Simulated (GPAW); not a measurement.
TlI:

```
Tl I
1.0
     4.19800    0.00000    0.00000
     0.00000    4.19800    0.00000
     0.00000    0.00000    4.19800
Tl I
1 1
Direct
  0.00000 0.00000 0.00000
  0.50000 0.50000 0.50000
```

Program: GPAW 26.7.0. Alike in all runs: cell as given; smearing fermi-dirac 0.05 eV.

**Question.** Order these runs on this cell by their band gap on the k mesh, lowest first.
A. level LDA; potentials or basis the program's PAW data sets (release 1.2.1) made for this functional, pw; spin off; k mesh 6 × 6 × 6; cutoff (eV) 600; maxiter 150; band path GXMGRX,MR; band points 100
B. level r2SCAN; potentials or basis GPAW PAW data sets (gpaw-data 1.2.1), pw; spin off; k mesh 6 × 6 × 6; cutoff (eV) 600; maxiter 150; band path GXMGRX,MR; band points 100
C. level PBEsol; potentials or basis PAW data sets generated in the run's folder for this functional, pw; spin SOC, no magnetisation; k mesh 6 × 6 × 6; cutoff (eV) 600; maxiter 150; band path GXMGRX,MR; band points 60
D. level HSE06; potentials or basis GPAW PAW data sets (gpaw-data 1.2.1), pw; spin off; k mesh 4 × 4 × 4; cutoff (eV) 450; maxiter 60; ranks 8; symmetry point_group=False

**Answer.** C (0.44 eV), A (1.44 eV), B (1.93 eV), D (2.12 eV).

Caveats: spin-orbit coupling is left out, which as a rule narrows the gap of such compounds by several tenths of an eV (some runs); exact exchange converges slowly with the k mesh, and this mesh is small (some runs); spin-orbit coupling was added after a scalar SCF, so levels and gaps hold it while energy, forces, pressure and moments don't (some runs); this program's spin-orbit splittings come out too wide for heavy elements (some runs).

A k mesh can miss the band edges.

Not every run made on this cell is shown here.

Wall time of the runs with 2 atoms in the input: PBEsol band structure, 59 s on one thread; LDA band structure, 2 min on one thread; r2SCAN band structure, 3.2 min on one thread; HSE06 single point, 15 min on 8 MPI ranks. They ran on various Arm Neoverse and Intel Xeon processors. Each time covers all that its run computed. The hosts were shared, so the times are rough.
